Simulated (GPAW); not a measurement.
Crystal: Mg.

```
Mg
1.0
     3.20930    0.00000    0.00000
    -1.60465    2.77934    0.00000
     0.00000    0.00000    5.21030
Mg
2
Direct
  0.66667 0.33333 0.75000
  0.33333 0.66667 0.25000
```

| Quantity | Value |
| --- | --- |
| Program | GPAW 26.7.0 |
| Task | relaxation of cell and atoms |
| Functional | PBE |
| Dispersion | D3 |
| Potentials or basis | GPAW PAW data sets (gpaw-data 1.2.1) |
| Cutoff | 800 eV |
| Basis | pw |
| k mesh | 7 × 7 × 4 |
| Occupations | fermi-dirac, width 0.05 eV |
| Spin | no spin polarisation |

At the start: pressure -1.5 GPa; volume 23.24 Å³/atom.

Task: How do energy, volume and symmetry change on relaxing?

Result: Over 8 steps the energy falls by 11.5 meV/atom and the volume is 22.27 Å³/atom (-4.2 %); space group P6_3/mmc (No. 194, to 0.05 Å).

The path:
| step | energy change (eV) | largest force (eV/Å) | pressure (GPa) | volume (Å³) |
| --- | --- | --- | --- | --- |
| 1 | 0.0000 | 0.0000 | -1.49 | 46.47 |
| 2 | -0.0035 | 0.0000 | -1.36 | 46.26 |
| 3 | -0.0200 | 0.0001 | 0.49 | 43.83 |
| 4 | -0.0203 | 0.0000 | 0.34 | 44.00 |
| 5 | -0.0209 | 0.0001 | 0.12 | 44.27 |
| 6 | -0.0223 | 0.0000 | -0.11 | 44.60 |
| 7 | -0.0230 | 0.0000 | -0.14 | 44.68 |
| 8 | -0.0230 | 0.0000 | -0.05 | 44.54 |

Final structure:
```yaml
crystal:
  lattice:
    - [3.11047, 0.00000, 0.00000]
    - [-1.55524, 2.69375, 0.00000]
    - [0.00000, 0.00000, 5.31634]
  atoms:
    - { symbol: Mg, position: [0.66667, 0.33333, 0.75000] }
    - { symbol: Mg, position: [0.33333, 0.66667, 0.25000] }
```

Caveat: the real-space grid changes only in steps as the cell moves; pairwise dispersion overbinds metals, which lowers pressure and volume.

Timing: a run of the PBE+D3 cell relaxation behind this (2 atoms in its input) took 1.7 min of wall time on one thread of Arm Neoverse V2. The host was shared with other jobs, which can slow a run.
